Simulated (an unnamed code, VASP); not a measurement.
Given: the input of a run of the unnamed code on LuH2.

input.yaml

```yaml
crystal:
  lattice:
    - [0.0, 2.5165, 2.5165]
    - [2.5165, 0.0, 2.5165]
    - [2.5165, 2.5165, 0.0]
  atoms:
    - { symbol: Lu, position: [-0.009586, -0.00584, 0.015842] }
    - { symbol: H, position: [0.7538, 0.734079, 0.770111] }
    - { symbol: H, position: [0.233615, 0.264643, 0.248499] }
hamiltonian:
  xc: pbe
  pseudopotentials: { kind: paw }
kpoints:
  mp_grid: { grid: [9, 9, 9] }
scf:
  occupations: { method: fermi_dirac, width: 0.05 }
output:
  forces: true
  stress: true
  eigenvalues: true
```

Potentials or basis: unnamed-code PAW.

The run is started by

```console
$ dft run input.yaml --threads 1 --pin off --max-ram 3584MiB --backend cpu --events-out ev --progress --plain --runs-dir out
```

Task: Translate it to VASP 6.6.1. Potentials there: VASP PAW PBE potentials, release 64 (Lu, H).

Result: As run (the cutoff follows the program's own potentials):

Contents of INCAR:

```
PREC = Accurate
ENCUT = 520
EDIFF = 1E-7
ISMEAR = -1
SIGMA = 0.05
LREAL = False
LASPH = True
NELM = 60
ALGO = Normal
ISIF = 2
LWAVE = False
LCHARG = True
GGA = PE
LELF = True
LVHAR = True
NBANDS = 20
```

File KPOINTS:

```
regular mesh
0
Gamma
  9 9 9
```

The input POSCAR:

```
LuH2
1.0
    0.0000000000      2.5165000000      2.5165000000
    2.5165000000      0.0000000000      2.5165000000
    2.5165000000      2.5165000000      0.0000000000
Lu H
1 2
Direct
   -0.0095860000     -0.0058400000      0.0158420000
    0.7538000000      0.7340790000      0.7701110000
    0.2336150000      0.2646430000      0.2484990000
```

Potentials or basis: VASP PAW PBE potentials, release 64 (Lu, H).

Command:

```sh
$ cat potpaw_PBE.64/Lu/POTCAR potpaw_PBE.64/H/POTCAR > POTCAR
$ mpirun -np 1 vasp_std > vasp.out
```

Both were run:

|  | VASP | unnamed code | unnamed code less VASP |
| --- | --- | --- | --- |
| gap on the k mesh at the Fermi level (eV) | none | none | - |
| pressure (GPa) | -0.3 | -0.6 | -0.28 |
| largest component of the traceless stress (GPa) | 1.75 | 1.70 | -0.044 |
| rms of the force components (eV/Å) | 0.148 | 0.146 | -0.0016 |

Atom by atom the forces differ by 0.002 eV/Å (rms over components). A gap of «none» marks a metal or a gap that the smearing closes.

Spin-orbit coupling is left out, which matters for the levels of Lu.

Run times:

|  | unnamed code | VASP |
| --- | --- | --- |
| wall time | 21 s | not given |
| run on | 1 thread | 1 core |
| processor | Intel Xeon at 2.3 GHz | Intel Xeon Platinum 8559C (Emerald Rapids) |
| launch command | `dft run input.yaml --threads 1 --pin off --max-ram 3584MiB --backend cpu --events-out ev --progress --plain --runs-dir out` | `mpirun -np 1 vasp_std > vasp.out` |

Each time is that of a single run on a shared host, so it is rough. A time includes anything else that the run computed. The unnamed code was a development build. These times show the scale of the cost.
